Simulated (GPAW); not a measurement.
# CdSe (Cadmoselite) (P6_3mc) in GPAW: a series of runs

One crystal, CdSe (Cadmoselite), is run at these levels: PBE, optB88-vdW; tasks: equation of state, band structure.

All numbers are computed with GPAW 26.7.0; they aren't measurements. Logs are shortened: lines on timing, memory, paths and dates and some standing lists are left out, and cuts for length are marked. The log counts tension as positive stress, the text compression.

**The experiment to reproduce.**

From a printed reference work, data compilation, for a bulk crystal of CdSe at 2 K: band gap 1.841 eV.

The results are compared with them further down.

### 1 Starting point

The structure is hexagonal, space group P6_3mc (No. 186). The conventional cell has a = 4.300 Å, b = 4.300 Å, c = 7.020 Å, α = 90.00°, β = 90.00°, γ = 120.00°. Cd (site symmetry 3m) has 4 Se at 2.61 to 2.70 Å as nearest neighbours. Se (site symmetry 3m) has 4 Cd at 2.61 to 2.70 Å as nearest neighbours.

### 2 Equation of state, PBE

run.py reads:

```python
from ase.eos import EquationOfState
from ase.io import Trajectory, read
from ase.units import GPa
from gpaw import GPAW

atoms = read('POSCAR')

traj = Trajectory('eos.traj', 'w')
volumes, energies = [], []
for x in [0.94, 0.96, 0.98, 1.0, 1.02, 1.04, 1.06]:
    a = atoms.copy()
    a.set_cell(atoms.cell * x**(1 / 3), scale_atoms=True)
    calc = GPAW(mode='lcao',
                h=0.18,
                basis='sz(dzp)',
                xc='PBE',
                kpts={'size': (5, 5, 3), 'gamma': True},
                occupations={'name': 'fermi-dirac', 'width': 0.05},
                convergence={'density': 1e-05, 'energy': 1e-05},
                maxiter=150,
                txt=f'eos-{x:.2f}.txt')
    a.calc = calc
    energies.append(a.get_potential_energy(force_consistent=True))
    volumes.append(a.get_volume())
    calc.write(f'eos-{x:.2f}.gpw')
    traj.write(a)
    print(f'{x:.2f} {volumes[-1]:10.4f} A^3 {energies[-1]:14.6f} eV', flush=True)

v0, e0, B = EquationOfState(volumes, energies, eos='birchmurnaghan').fit()
print(f'V0 = {v0:.4f} A^3, E0 = {e0:.6f} eV, B0 = {B / GPa:.2f} GPa')
```

POSCAR reads:

```
CdSe
1.0
    4.3000000000      0.0000000000      0.0000000000
   -2.1500000000      3.7239092363      0.0000000000
    0.0000000000      0.0000000000      7.0200000000
Cd Se
2 2
Direct
    0.6666666667      0.3333333333      0.5000000000
    0.3333333333      0.6666666667      0.0000000000
    0.6666666667      0.3333333333      0.8850000000
    0.3333333333      0.6666666667      0.3850000000
```

Potentials or basis: GPAW PAW data sets (gpaw-data 1.2.1), lcao:sz(dzp).

On the command line:

```
$ OMP_NUM_THREADS=1 python run.py
```

What it wrote:

```text
__  _  _
 | _ |_)|_||  |
 |__||  | ||/\| - 26.7.0

Input parameters:
  mode=LCAO(),
  basis={'default': 'sz(dzp)'},
  convergence={'density': 1e-05, 'energy': 1e-05},
  h=0.18,
  kpts=MonkhorstPack(size=(5, 5, 3), gamma=True),
  maxiter=150,
  occupations=Occupations(name='fermi-dirac', width=0.05),
  xc=XC(name='PBE')

            Se

            Cd
        Se

        Cd

Atoms  # Å, Bohr magnetons
|   | symbol |         x |        y |        z |    initial magnetic moments |
|---|--------|-----------|----------|----------|-----------------------------|
| 0 |     Cd |  2.106110 | 1.215963 | 3.438347 | ( 0.0000,  0.0000,  0.0000) |
| 1 |     Cd | -0.000000 | 2.431927 | 0.000000 | ( 0.0000,  0.0000,  0.0000) |
| 2 |     Se |  2.106110 | 1.215963 | 6.085875 | ( 0.0000,  0.0000,  0.0000) |
| 3 |     Se | -0.000000 | 2.431927 | 2.647527 | ( 0.0000,  0.0000,  0.0000) |

Unit cell  # Å
| periodic |         x |        y |        z |  lengths |     angles |
|----------|-----------|----------|----------|----------|------------|
|      yes |  4.212220 | 0.000000 | 0.000000 | 4.212220 |  90.000000 |
|      yes | -2.106110 | 3.647890 | 0.000000 | 4.212220 |  90.000000 |
|      yes |  0.000000 | 0.000000 | 6.876694 | 6.876694 | 120.000000 |

Number of symmetries: 6
Symmetry operations  # r_c * U_cc + t_c -> r_c
|   | kind |            matrix            |
|---|------|------------------------------|
| 0 |  σ   |  1, 1, 0,  0,-1, 0,  0, 0, 1 |
| 1 |  E   |  1, 0, 0,  0, 1, 0,  0, 0, 1 |
| 2 |  C3  |  0, 1, 0, -1,-1, 0,  0, 0, 1 |
| 3 |  σ   |  0,-1, 0, -1, 0, 0,  0, 0, 1 |
| 4 |  σ   | -1, 0, 0,  1, 1, 0,  0, 0, 1 |
| 5 |  C3  | -1,-1, 0,  1, 0, 0,  0, 0, 1 |

BZ-sampling:
  Number of BZ points: 75
  Number of IBZ points: 12

  Monkhorst-Pack size: [5, 5, 3]
  Monkhorst-Pack shift: [0, 0, 0]

K-points  # in reciprocal-cell coordinates
|     |                                coordinates |     weight |
|-----|--------------------------------------------|------------|
|   0 | (  0.00000000,   0.00000000,   0.00000000) | 0.01333333 |
|   1 | (  0.00000000,   0.00000000,   0.33333333) | 0.02666667 |
|   2 | (  0.20000000,   0.00000000,  -0.33333333) | 0.08000000 |
|   3 | (  0.20000000,   0.00000000,   0.00000000) | 0.08000000 |
|   4 | (  0.20000000,   0.00000000,   0.33333333) | 0.08000000 |
|   5 | (  0.40000000,  -0.20000000,   0.00000000) | 0.08000000 |
|   6 | (  0.40000000,  -0.20000000,   0.33333333) | 0.16000000 |
|   7 | (  0.40000000,   0.00000000,  -0.33333333) | 0.08000000 |
|   8 | (  0.40000000,   0.00000000,   0.00000000) | 0.08000000 |
|   9 | (  0.40000000,   0.00000000,   0.33333333) | 0.08000000 |
| ... |                                            |            |
|  11 | (  0.40000000,   0.40000000,   0.33333333) | 0.16000000 |

basis functions: 26
Spin-components: 1 (collinear spins)
Bands:           26
Projectors:      22
Spin-degeneracy: 2
Datatype:        <class 'complex'>

Parallelization:
  kpt:    1
  domain: 1
  band:   1

Density:
  Valence electrons: 36.0
  Components: 1
  Grid points: [20 20 40]
  Charge: 0.0  # |e|

Potential:
  Grid points: [20 20 40]

species:
  Cd:
    name:    Cadmium
    Z:       48.0
    valence: 12
    core:    36
    charge:  0.0  # [|e|]
    compensation charges:
      type: gauss
      rc: 0.38  # [Å]
      lmax: 2
    cutoffs:
      filter: 2.12  # [Å]
      core: 2.62  # [Å]
    projectors
    | kind |    occ | energy [eV] | rcut [Å] |
    |------|--------|-------------|----------|
    |   5s |  2.000 |      -5.655 |    1.191 |
    |   5p |  0.000 |      -1.186 |    1.228 |
    |   4d | 10.000 |     -11.739 |    1.164 |
    |    s |        |      21.556 |    1.191 |
    |    p |        |      26.026 |    1.228 |
    |    d |        |      15.473 |    1.164 |

    LCAO basis set for Cd:
      Name: sz(dzp)
      File: <dir>
      Number of radial functions: 3
      Number of spherical harmonics: 9
        l=0, rc=8.5781 Bohr: 5s-sz confined orbital
        l=1, rc=12.6406 Bohr: 5p-sz confined orbital
        l=2, rc=4.9062 Bohr: 4d-sz confined orbital
      Number of RI-basis functions 0

  Se:
    name:    Selenium
    Z:       34.0
    valence: 6
    core:    28
    charge:  0.0  # [|e|]
    compensation charges:
      type: gauss
      rc: 0.27  # [Å]
      lmax: 2
    cutoffs:
      filter: 1.77  # [Å]
      core: 2.67  # [Å]
    projectors
    | kind |    occ | energy [eV] | rcut [Å] |
    |------|--------|-------------|----------|
    |   4s |  2.000 |     -17.277 |    0.847 |
    |   4p |  4.000 |      -6.512 |    1.005 |
    |    s |        |       9.935 |    0.847 |
    |    p |        |      20.699 |    1.005 |
    |    d |        |       0.000 |    0.847 |

    LCAO basis set for Se:
      Name: sz(dzp)
      File: <dir>
      Number of radial functions: 2
      Number of spherical harmonics: 4
        l=0, rc=5.7344 Bohr: 4s-sz confined orbital
        l=1, rc=7.2656 Bohr: 4p-sz confined orbital
      Number of RI-basis functions 0

Reference energy: -436553.300934  # eV

eigensolver:
  <gpaw.new.lcao.eigensolver.LCAOEigensolver object>
density mixing:
  MSR1-Mixer
  Pratt-step length: 0.05
  Maximum mixing coefficient: 0.75
  Old densities: 10
  SVD Regularization: 0.005
  Good broyden scale: 1.0
  Trust region scale: 1.0
  Backstep threshold: 4.0
  History deletion threshold: 6.0
  Fourier metric: weight=20.0, sigma=0.015

occupation numbers:
  Fermi-Dirac:
    width: 0.0500  # eV

FastPoissonSolver using
    Stencil: 8*3+1=25 point O(h^6) finite-difference Laplacian
    FFT axes: [np.int64(0), np.int64(1), np.int64(2)]
    FST axes: []

xc functional:
  name: PBE with 2 nearest neighbor stencil
interpolation: tri-quintic # 5. degree polynomial

            Se

            Cd
        Se

        Cd

Atoms  # Å, Bohr magnetons
|   | symbol |         x |        y |        z |    initial magnetic moments |
|---|--------|-----------|----------|----------|-----------------------------|
| 0 |     Cd |  2.106110 | 1.215963 | 3.438347 | ( 0.0000,  0.0000,  0.0000) |
| 1 |     Cd | -0.000000 | 2.431927 | 0.000000 | ( 0.0000,  0.0000,  0.0000) |
| 2 |     Se |  2.106110 | 1.215963 | 6.085875 | ( 0.0000,  0.0000,  0.0000) |
| 3 |     Se | -0.000000 | 2.431927 | 2.647527 | ( 0.0000,  0.0000,  0.0000) |

Unit cell  # Å
| periodic |         x |        y |        z |  lengths |     angles |
|----------|-----------|----------|----------|----------|------------|
|      yes |  4.212220 | 0.000000 | 0.000000 | 4.212220 |  90.000000 |
|      yes | -2.106110 | 3.647890 | 0.000000 | 4.212220 |  90.000000 |
|      yes |  0.000000 | 0.000000 | 6.876694 | 6.876694 | 120.000000 |

Number of symmetries: 6
Symmetry operations  # r_c * U_cc + t_c -> r_c
|   | kind |            matrix            |
|---|------|------------------------------|
| 0 |  σ   |  1, 1, 0,  0,-1, 0,  0, 0, 1 |
| 1 |  E   |  1, 0, 0,  0, 1, 0,  0, 0, 1 |
| 2 |  C3  |  0, 1, 0, -1,-1, 0,  0, 0, 1 |
| 3 |  σ   |  0,-1, 0, -1, 0, 0,  0, 0, 1 |
| 4 |  σ   | -1, 0, 0,  1, 1, 0,  0, 0, 1 |
| 5 |  C3  | -1,-1, 0,  1, 0, 0,  0, 0, 1 |

BZ-sampling:
  Number of BZ points: 75
  Number of IBZ points: 12

  Monkhorst-Pack size: [5, 5, 3]
  Monkhorst-Pack shift: [0, 0, 0]

K-points  # in reciprocal-cell coordinates
|     |                                coordinates |     weight |
|-----|--------------------------------------------|------------|
|   0 | (  0.00000000,   0.00000000,   0.00000000) | 0.01333333 |
|   1 | (  0.00000000,   0.00000000,   0.33333333) | 0.02666667 |
|   2 | (  0.20000000,   0.00000000,  -0.33333333) | 0.08000000 |
|   3 | (  0.20000000,   0.00000000,   0.00000000) | 0.08000000 |
|   4 | (  0.20000000,   0.00000000,   0.33333333) | 0.08000000 |
|   5 | (  0.40000000,  -0.20000000,   0.00000000) | 0.08000000 |
|   6 | (  0.40000000,  -0.20000000,   0.33333333) | 0.16000000 |
|   7 | (  0.40000000,   0.00000000,  -0.33333333) | 0.08000000 |
|   8 | (  0.40000000,   0.00000000,   0.00000000) | 0.08000000 |
|   9 | (  0.40000000,   0.00000000,   0.33333333) | 0.08000000 |
| ... |                                            |            |
|  11 | (  0.40000000,   0.40000000,   0.33333333) | 0.16000000 |

basis functions: 26
Spin-components: 1 (collinear spins)
Bands:           26
Projectors:      22
Spin-degeneracy: 2
Datatype:        <class 'complex'>

Parallelization:
  kpt:    1
  domain: 1
  band:   1

Density:
  Valence electrons: 36.0
  Components: 1
  Grid points: [20 20 40]
  Charge: 0.0  # |e|

Potential:
  Grid points: [20 20 40]

species:
  Cd:
    name:    Cadmium
    Z:       48.0
    valence: 12
    core:    36
    charge:  0.0  # [|e|]
    compensation charges:
      type: gauss
      rc: 0.38  # [Å]
      lmax: 2
    cutoffs:
      filter: 2.12  # [Å]
      core: 2.62  # [Å]
    projectors
    | kind |    occ | energy [eV] | rcut [Å] |
    |------|--------|-------------|----------|
    |   5s |  2.000 |      -5.655 |    1.191 |
    |   5p |  0.000 |      -1.186 |    1.228 |
    |   4d | 10.000 |     -11.739 |    1.164 |
    |    s |        |      21.556 |    1.191 |
    |    p |        |      26.026 |    1.228 |
    |    d |        |      15.473 |    1.164 |

    LCAO basis set for Cd:
      Name: sz(dzp)
      File: <dir>
      Number of radial functions: 3
      Number of spherical harmonics: 9
        l=0, rc=8.5781 Bohr: 5s-sz confined orbital
        l=1, rc=12.6406 Bohr: 5p-sz confined orbital
        l=2, rc=4.9062 Bohr: 4d-sz confined orbital
      Number of RI-basis functions 0

  Se:
    name:    Selenium
    Z:       34.0
    valence: 6
    core:    28
    charge:  0.0  # [|e|]
    compensation charges:
      type: gauss
      rc: 0.27  # [Å]
      lmax: 2
    cutoffs:
      filter: 1.77  # [Å]
      core: 2.67  # [Å]
    projectors
    | kind |    occ | energy [eV] | rcut [Å] |
    |------|--------|-------------|----------|
    |   4s |  2.000 |     -17.277 |    0.847 |
    |   4p |  4.000 |      -6.512 |    1.005 |
    |    s |        |       9.935 |    0.847 |
    |    p |        |      20.699 |    1.005 |
    |    d |        |       0.000 |    0.847 |

    LCAO basis set for Se:
      Name: sz(dzp)
      File: <dir>
      Number of radial functions: 2
      Number of spherical harmonics: 4
        l=0, rc=5.7344 Bohr: 4s-sz confined orbital
        l=1, rc=7.2656 Bohr: 4p-sz confined orbital
      Number of RI-basis functions 0

Reference energy: -436553.300934  # eV

eigensolver:
  <gpaw.new.lcao.eigensolver.LCAOEigensolver object>
density mixing:
  MSR1-Mixer
  Pratt-step length: 0.05
  Maximum mixing coefficient: 0.75
  Old densities: 10
  SVD Regularization: 0.005
  Good broyden scale: 1.0
  Trust region scale: 1.0
  Backstep threshold: 4.0
  History deletion threshold: 6.0
  Fourier metric: weight=20.0, sigma=0.015

occupation numbers:
  Fermi-Dirac:
    width: 0.0500  # eV

FastPoissonSolver using
    Stencil: 8*3+1=25 point O(h^6) finite-difference Laplacian
    FFT axes: [np.int64(0), np.int64(1), np.int64(2)]
    FST axes: []

xc functional:
  name: PBE with 2 nearest neighbor stencil
interpolation: tri-quintic # 5. degree polynomial

convergence criteria:
[... 6 lines left out ...]
|iter     | |      energy | eigst |  dens |
|---------|-|-------------|-------|-------|
|iter:   1| |   -8.745998 |      c|       |
|iter:   2| |   -8.721192 |      c| -1.31 |
|iter:   3| |   -8.577082 |      c| -1.34 |
|iter:   4| |   -8.571603 |      c| -1.94 |
|iter:   5| |   -8.571410 |      c| -2.64 |
|iter:   6| |   -8.571405c|      c| -3.87 |
|iter:   7| |   -8.571405c|      c| -4.80 |
|iter:   8| |   -8.571405c|      c| -5.65c|

Converged in 8 steps
Energy contributions relative to reference atoms: (reference = -436553.300934)

Energy contributions:
  Kinetic:          97.891412
  Coulomb:         -85.856848
  Zero:              0.212075
  External:          0.000000
  Xc:              -20.818041
  Entropy:          -0.000006
  Spinorbit:         0.000000
  ----------------------------
  Free energy:      -8.571408
  Extrapolated:     -8.571405

dipole moment: (-0.000000, 0.000000, -17.387732)  # |e|*Ang

Fermi level: 4.804
Eigenvalues  # (at kpt = [0.000, 0.000, 0.000])
| band index |      eig [eV] | occ [0-2] |
|------------|---------------|-----------|
|          0 |        -8.734 |     2.000 |
|        ... |               |           |
|         10 |        -2.776 |     2.000 |
|         11 |        -2.478 |     2.000 |
|         12 |        -0.280 |     2.000 |
|         13 |         3.524 |     2.000 |
|         14 |         3.525 |     2.000 |
|         15 |         4.307 |     2.000 |
[... 8 lines left out ...]
|         24 |        12.819 |     0.000 |
|         25 |        12.819 |     0.000 |

Gap: 0.892 eV
Transition (v -> c):
  (s=0, k=0, n=17, [0.00, 0.00, 0.00]) -> (s=0, k=0, n=18, [0.00, 0.00, 0.00])
No difference between direct/indirect transitions
# Writing to eos-0.94.gpw (mode='')
```

Run time: 82 s. Hardware: 1 thread of Arm Neoverse V2, shared host; peak memory 0.26 GiB.

These settings aren't checked as converged: the numbers below hold their error.

Results:

- Equilibrium volume: 30.69 Å³/atom (rough: see the caveat)
- Bulk modulus at fixed shape and positions: 44 GPa (rough)

Caveat: the minimum lies near or beyond the end of the volumes run; the cell was scaled at fixed shape and fractional positions, which overstates the stiffness of a crystal with free parameters, most of all of layers and chains; the basis of atomic orbitals isn't converged, which shifts pressures, moduli and gaps.

### 3 Equation of state, PBE

run.py: that of step 2 with these lines changed.

```diff
@@ -1,3 +1,4 @@
+from ase import Atoms
 from ase.eos import EquationOfState
-from ase.io import Trajectory, read
+from ase.io import Trajectory
 from ase.units import GPa
@@ -5,3 +6,11 @@
 
-atoms = read('POSCAR')
+atoms = Atoms(['Cd', 'Cd', 'Se', 'Se'],
+              cell=[[4.3, 0.0, 0.0],
+                    [-2.15, 3.7239092363, 0.0],
+                    [0.0, 0.0, 7.02]],
+              scaled_positions=[[0.6666666667, 0.3333333333, 0.5],
+                                [0.3333333333, 0.6666666667, 0.0],
+                                [0.6666666667, 0.3333333333, 0.885],
+                                [0.3333333333, 0.6666666667, 0.385]],
+              pbc=True)
 
@@ -14,3 +23,3 @@
                 h=0.18,
-                basis='sz(dzp)',
+                basis='dz(dzp)',
                 xc='PBE',
```

Potentials or basis: GPAW PAW data sets (gpaw-data 1.2.1), lcao:dz(dzp).

On the command line:

```
$ OMP_NUM_THREADS=1 python run.py
```

It took 2.8 min on 1 thread of Intel Xeon Platinum 8488C (Sapphire Rapids), shared host; peak memory 0.29 GiB.

The run converged, but some of its settings lie outside the range that counts as converged, so its numbers aren't taken as properties of the crystal.

Results:

```yaml
Equilibrium_volume: "30.13 Å³/atom (rough: see the caveat)"
Bulk_modulus_at_fixed_shape_and_positions: 41 GPa (rough)
```

Caveat: the minimum lies near or beyond the end of the volumes run; the cell was scaled at fixed shape and fractional positions, which overstates the stiffness of a crystal with free parameters, most of all of layers and chains; the basis of atomic orbitals isn't converged, which shifts pressures, moduli and gaps.

(Continued in part 2 of 2.)
